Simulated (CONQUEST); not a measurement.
# SnS2 (Berndtite-2T): single point with PBE

SnS2 (Berndtite-2T):

```
Sn S
1.0
     3.63900    0.00000    0.00000
     0.00000    5.86800    0.00000
     0.00000    0.00000    6.30293
Sn S
2 4
Direct
  0.00000 0.00000 0.00000
  0.50000 0.00000 0.50000
  0.00000 0.75000 0.33333
  0.50000 0.75000 0.83333
  0.00000 0.25000 0.66667
  0.50000 0.25000 0.16667
```

- Program: CONQUEST 1.3
- Task: single point
- Functional: PBE
- Potentials or basis: PseudoDojo NC PBE, SZP, grid cutoff 120 Ha
- k mesh: 9 × 6 × 5
- Occupations: fermi-dirac, width 0.05 eV
- Spin: no spin polarisation
- Solver: diagonalisation
- SCF tolerance: 1e-06

| Quantity | Value |
| --- | --- |
| Pressure | 7.7 GPa |
| Largest force | 0.926 eV/Å |
| Band gap on the k mesh | 1.25 eV |
| Mulliken charges | Sn +0.66; S -0.33 e |

Forces on the atoms (eV/Å):
```
Sn   0.000  0.000  0.000
Sn   0.000  0.000  0.000
S    0.000 -0.926  0.006
S    0.000 -0.926  0.006
S    0.000  0.926 -0.006
S    0.000  0.926 -0.006
```

Stress tensor (GPa, compression positive):
```
 7.61  0.00  0.00
 0.00  7.66 -0.07
 0.00 -0.07  7.71
```

It took 31 s on 1 thread of Intel(R) Xeon(R) 6975P-C (Granite Rapids), with other jobs on the host, peak memory 0.57 GiB.

The gap isn't set beside the measured one, since this odd mesh misses points on the zone boundary.

Caveat: the atomic basis is small; Mulliken charges move with the basis; spin-orbit coupling is left out, which moves the levels of the heavy elements; an odd mesh through Γ misses points on the zone boundary, where band edges often lie; this functional lacks dispersion, which binds the layers, so the pressure and a relaxed spacing across them are unreliable; the basis of atomic orbitals isn't converged, which shifts pressures, moduli and gaps.
